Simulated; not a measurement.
# What DFT gives for ZrIr3

```
CELL_PARAMETERS angstrom
3.94117 0.00000 0.00000
0.00000 3.94117 0.00000
0.00000 0.00000 3.94117
ATOMIC_POSITIONS crystal
Ir 0.00000 0.50000 0.50000
Ir 0.50000 0.00000 0.50000
Ir 0.50000 0.50000 0.00000
Zr 0.00000 0.00000 0.00000
```

Single point with PBE, no spin polarisation. Cutoff 420 eV, PAW datasets, 9×9×9 Γ-centred k mesh, fermi-dirac filling (width 0.1 eV).

(1) What is the formation energy?

(2) Describe some of the short contacts.

(3) Is the cell too large or too small?

(4) Give the Bader charges.

(5) What happens at the Fermi level?

Origin: a database entry at a rescaled volume.

## Answers

(1) -0.73 eV an atom against the elements' usual phases (free molecules for gases, crystals otherwise, with no correction for O₂ or N₂), so it is bound against them; other compounds may still compete. Relaxing would lower it.

(2) Ir–Ir at 2.79 Å: least valence density 0.41 e/Å³ and ELF 0.38 there. Ir–Zr at 2.79 Å: least valence density 0.33 e/Å³ and ELF 0.23 there. Both are smooth PAW fields, read partly inside the augmentation spheres.

(3) The pressure is 7.9 GPa (compression positive), so with the atoms held at these fractions the cell would first expand.

(4) Bader charges in e: Zr +1.73, Ir -0.58. In the mean Zr gives up most and Ir takes most.

(5) It is a metal, with about 2.8 states/eV a cell as the mean within 0.25 eV of the Fermi level, mostly Ir d (74 %).

Run time: the run behind this (4 atoms in its input) needed 27 s of wall time on one thread (processor not recorded). The program was a development build.
